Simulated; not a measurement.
BaBrF: levels and charges under dearer methods

A database entry relaxed whole under r2SCAN at zero pressure (P4/nmm, No. 129):

```
CELL_PARAMETERS angstrom
4.52613 0.00000 0.00000
0.00000 4.52613 0.00000
0.00000 0.00000 7.46721
ATOMIC_POSITIONS crystal
Ba 0.50000 0.00000 0.19024
Ba 0.00000 0.50000 0.80976
Br 0.50000 0.00000 0.65109
Br 0.00000 0.50000 0.34891
F 0.00000 0.00000 0.00000
F 0.50000 0.50000 0.00000
```

Its volume is 25.50 Å³ an atom, +1.2 % against the entry's 25.20, a cell as deposited in COD (1977).

Single points on this cell with plane-wave PAW DFT (r2SCAN 500 eV, hybrids 420 eV; fermi-dirac occupations of width 0.020 eV; no moments): r2SCAN on a 6×6×4 Γ-centred mesh; r2SCAN with spin-orbit coupling on a 6×6×4 Γ-centred mesh; HSE06 on a 6×6×4 Γ-centred mesh; PBE0 on a 6×6×4 Γ-centred mesh.

**Question.** What does each level give for gap and charges?

**Answer.** The runs give:

```json
{"level": "r2SCAN", "gap (eV), or kind": "5.40", "pressure (GPa)": "0.0", "Bader charge of Ba (e)": "+1.65", "Bader charge of Br (e)": "-0.79", "Bader charge of F (e)": "-0.86"}
{"level": "r2SCAN with spin-orbit coupling", "gap (eV), or kind": "5.23", "pressure (GPa)": "0.0", "Bader charge of Ba (e)": "+1.65", "Bader charge of Br (e)": "-0.79", "Bader charge of F (e)": "-0.86"}
{"level": "HSE06", "gap (eV), or kind": "6.09", "pressure (GPa)": "0.3", "Bader charge of Ba (e)": "+1.66", "Bader charge of Br (e)": "-0.79", "Bader charge of F (e)": "-0.87"}
{"level": "PBE0", "gap (eV), or kind": "6.81", "pressure (GPa)": "0.2", "Bader charge of Ba (e)": "+1.66", "Bader charge of Br (e)": "-0.79", "Bader charge of F (e)": "-0.87"}
```

Under r2SCAN the gap is 5.40 eV, over mesh and band path. HSE06 moves it by +0.69 eV and PBE0 by +1.41 eV; PBE0 keeps its exact exchange at long range, which widens the gap over HSE06's by 0.72 eV on their common mesh. Spin-orbit coupling moves the r2SCAN gap by -0.17 eV, which the hybrid values lack.

Caveats: the relaxation kept the start's symmetry; HSE06 is read on its mesh and at the zone's corners, PBE0 on its mesh alone; hybrid pressures are good to a few tenths of a GPa; pressure is positive in compression.

Cost: 5 timed runs behind this (inputs of 6 atoms) needed 42 s to 8.6 min of wall time each (median 2.8 min), on 2 threads of Arm Neoverse V1. Launch command: `dft run input.yaml --threads 2 --pin off --max-ram 5632MiB --backend cpu --events-out ev --progress --plain --runs-dir out`. The hosts were shared, so the times are rough. The program was a development build.
